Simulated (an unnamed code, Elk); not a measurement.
Where the states of Ga lie

Space group I4/mmm (No. 139). a = 2.769 Å, b = 2.769 Å, c = 4.622 Å, α = 90.00°, β = 90.00°, γ = 90.00°
```
atom  site  symmetry       x       y       z
  Ga    2a     4/mmm  0.0000  0.0000  0.0000
```

The runs use the primitive cell with vectors (-1.384, 1.384, 2.311), (1.384, -1.384, 2.311), (1.384, 1.384, -2.311) Å, to which the k mesh refers.

Symmetry: I4/mmm, No. 139, tetragonal system. The conventional cell has a = 2.769 Å, b = 2.769 Å, c = 4.622 Å, α = 90.00°, β = 90.00°, γ = 90.00°. Around Ga (site symmetry 4/mmm) lie 12 Ga at 2.77 to 3.03 Å.

Structure from Materials Project entry mp-140 (possibly hypothetical), not relaxed further.

All numbers below come from DFT, PBE, all-electron APW+lo, Dirac cores, scalar-relativistic bands in Elk 11.2.3 with local patches.

Numerical set-up: a Γ-centred 14×14×14 k mesh, Fermi–Dirac smearing of 0.0272 eV, R·Kmax = 8 on the mean sphere radius, lmax = 10, no spin polarisation; the unnamed code's LAPW agrees with Elk's plain run of this crystal in finding no gap (where the two part, Elk's levels and gaps are left out).

States per eV and cell, averaged over 0.6 eV, from -9.6 to 5.9 eV, with energies (bin centres) from the Fermi level; empty bins are left out. The partial columns, the largest 3 alone, are parts inside the muffin-tin spheres by angular momentum, or the part between the spheres (interstitial), summed over atoms of an element.

| E (eV) | total | interstitial | Ga p | Ga s |
| --- | --- | --- | --- | --- |
| -9.4 | 0.16 | 0.07 | 0.01 | 0.08 |
| -8.8 | 0.19 | 0.08 | 0.02 | 0.08 |
| -8.2 | 0.21 | 0.09 | 0.02 | 0.09 |
| -7.6 | 0.22 | 0.10 | 0.03 | 0.09 |
| -7.1 | 0.24 | 0.10 | 0.03 | 0.10 |
| -6.5 | 0.26 | 0.11 | 0.04 | 0.10 |
| -5.9 | 0.29 | 0.12 | 0.04 | 0.12 |
| -5.3 | 0.33 | 0.13 | 0.05 | 0.14 |
| -4.8 | 0.33 | 0.13 | 0.05 | 0.14 |
| -4.2 | 0.29 | 0.11 | 0.04 | 0.13 |
| -3.6 | 0.28 | 0.11 | 0.05 | 0.11 |
| -3.0 | 0.30 | 0.13 | 0.08 | 0.09 |
| -2.4 | 0.33 | 0.14 | 0.10 | 0.07 |
| -1.9 | 0.36 | 0.16 | 0.12 | 0.06 |
| -1.3 | 0.35 | 0.16 | 0.12 | 0.05 |
| -0.7 | 0.42 | 0.18 | 0.15 | 0.07 |
| -0.1 | 0.40 | 0.17 | 0.13 | 0.08 |
| 0.5 | 0.36 | 0.15 | 0.13 | 0.06 |
| 1.0 | 0.39 | 0.17 | 0.14 | 0.06 |
| 1.6 | 0.43 | 0.18 | 0.16 | 0.06 |
| 2.2 | 0.43 | 0.18 | 0.16 | 0.06 |
| 2.8 | 0.44 | 0.19 | 0.17 | 0.05 |
| 3.3 | 0.47 | 0.20 | 0.18 | 0.05 |
| 3.9 | 0.48 | 0.21 | 0.19 | 0.05 |
| 4.5 | 0.53 | 0.23 | 0.22 | 0.04 |
| 5.1 | 0.55 | 0.23 | 0.23 | 0.04 |
| 5.7 | 0.53 | 0.22 | 0.23 | 0.03 |

Problem. Which of the resolved shells contributes most within 0.3 eV of the Fermi level?

Solution. Ga p, with 34 % of all states there; Ga s follows with 19 %.

Wall time: unnamed code, 36 s, on one thread (processor not recorded). Time covers all that its run computed. The unnamed code was a development build.
